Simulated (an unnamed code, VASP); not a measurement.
# NbH2: VASP beside the unnamed code

INCAR

```
ALGO     = Fast           # electronic algorithm
EDIFF    = 1E-6           # SCF threshold, eV
ENCUT    = 520            # plane-wave cutoff, eV
GGA      = PE             # functional
ISIF     = 2              # what is computed and relaxed
ISMEAR   = 0              # smearing method
LASPH    = True           # aspherical terms in the spheres
LCHARG   = False          # write CHGCAR
LREAL    = False          # projectors in reciprocal space
LWAVE    = False          # write WAVECAR
NBANDS   = 14             # bands
NELM     = 100            # most SCF steps
PREC     = Accurate       # precision mode
SIGMA    = 0.1            # smearing width, eV
```

The input KPOINTS:

```
k-points
0
Gamma
  6 6 6
```

File POSCAR:

```
NbH2
1.0
    0.0000000000      2.2815000000      2.2815000000
    2.2815000000      0.0000000000      2.2815000000
    2.2815000000      2.2815000000      0.0000000000
Nb H
1 2
Direct
    0.0000000000      0.0000000000      0.0000000000
    0.2500000000      0.2500000000      0.2500000000
    0.7500000000      0.7500000000      0.7500000000
```

Input for the unnamed code:

```yaml
crystal:
  lattice:
    - [0.0, 2.2815, 2.2815]
    - [2.2815, 0.0, 2.2815]
    - [2.2815, 2.2815, 0.0]
  atoms:
    - { symbol: Nb, position: [0.0, 0.0, 0.0] }
    - { symbol: H, position: [0.25, 0.25, 0.25] }
    - { symbol: H, position: [0.75, 0.75, 0.75] }
basis:
  ecutwfc: 420
kpoints:
  mp_grid: { grid: [6, 6, 6] }
hamiltonian:
  xc: pbe
scf:
  occupations: { method: gaussian, width: 0.1 }
output:
  forces: true
  stress: true
  eigenvalues: true
```

Alike in both runs: task single point; functional PBE; k mesh 6 × 6 × 6; occupations gaussian, width 0.1 eV; no spin polarisation.

|  | VASP | unnamed code |
| --- | --- | --- |
| version | VASP 6.6.1 | unnamed code |
| potentials or method | VASP PAW PBE potentials, release 64 (Nb_sv, H) | scalar-relativistic, plane waves, PAW |
| plane-wave cutoff (eV) | 520 | 420 |
| valence electrons in the cell | 15 | 15 |

|  | VASP | unnamed code | unnamed code less VASP |
| --- | --- | --- | --- |
| gap on the k mesh at the Fermi level (eV) | none | none | - |
| pressure (GPa) | -1.1 | -0.6 | +0.46 |

A gap of «none» marks a metal or a gap that the smearing closes.

Caveats: the k mesh is coarse (spacing up to 0.40 Å⁻¹), so the values aren't converged.

Cost of the runs:

|  | VASP | unnamed code |
| --- | --- | --- |
| wall time | not given | 0.55 s |
| run on | 1 core | 2 threads |
| processor | Intel Xeon Platinum 8559C (Emerald Rapids) | Arm Neoverse V1 |
| launch command | `mpirun -np 1 vasp_std > vasp.out` | `dft run input.yaml --threads 2 --pin off --max-ram 5120MiB --backend cpu --events-out ev --progress --plain --runs-dir out` |

Each time is that of a single run on a host shared with other jobs, which can slow it. A time includes anything else that the run computed. The unnamed code was a development build.
